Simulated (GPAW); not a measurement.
Crystal: InGaN2.

```xyz
4
Lattice="3.3993 0.0000 0.0000 -1.6996 2.9439 0.0000 0.0000 0.0000 5.5516" Properties=species:S:1:pos:R:3 pbc="T T T"
In    0.0000    0.0000    5.5427
Ga    1.6996    0.9813    2.7500
N     0.0000    0.0000    3.3433
N     1.6996    0.9813    0.8084
```

The cell comes from a database or a generator and needn't be the stable form of this composition.

Base run:

| Item | Value |
| --- | --- |
| Program | GPAW 26.7.0 |
| Functional | PBEsol |
| Potentials or basis | PAW data sets generated in the run's folder for this functional |
| Cutoff | 800 eV |
| Basis | pw |
| k mesh | 7 × 7 × 4 |
| Occupations | fermi-dirac, width 0.05 eV |
| Spin | no spin polarisation |

Its results: band gap on the k mesh 0.20 eV, direct; pressure -3.9 GPa; largest force 0.579 eV/Å.

Question: After a change of settings the same cell gave: band gap on the k mesh 0.56 eV, direct; pressure -4.1 GPa; largest force 0.411 eV/Å. Which change was it?
A. functional from PBEsol to LDA; potentials or basis from PAW data sets generated in the run's folder for this functional to the program's PAW data sets (release 1.2.1) made for this functional
B. k mesh from 7 × 7 × 4 to 9 × 9 × 5
C. functional from PBEsol to LDA; potentials or basis from PAW data sets generated in the run's folder for this functional to the program's PAW data sets (release 1.2.1) made for this functional; cutoff from 800 eV to 600 eV
D. functional from PBEsol to r2SCAN; potentials or basis from PAW data sets generated in the run's folder for this functional to GPAW PAW data sets (gpaw-data 1.2.1)

Answer: D.

Caveats: spin-orbit coupling is left out, which moves the levels of the heavy elements; the PAW data sets were made with another functional, which shifts forces and pressure a little (some runs).

Not every run made on this cell is shown here.

Wall times with 4 atoms in the input: LDA single point, 10 s; PBEsol single point, 61 s; LDA band structure, 1.9 min; PBEsol band structure, 2.1 min; r2SCAN band structure, 5.9 min. They ran on one thread of Arm Neoverse V2 or Intel Xeon 6975P-C (Granite Rapids). This isn't a like-for-like benchmark. The hosts were shared with other jobs.
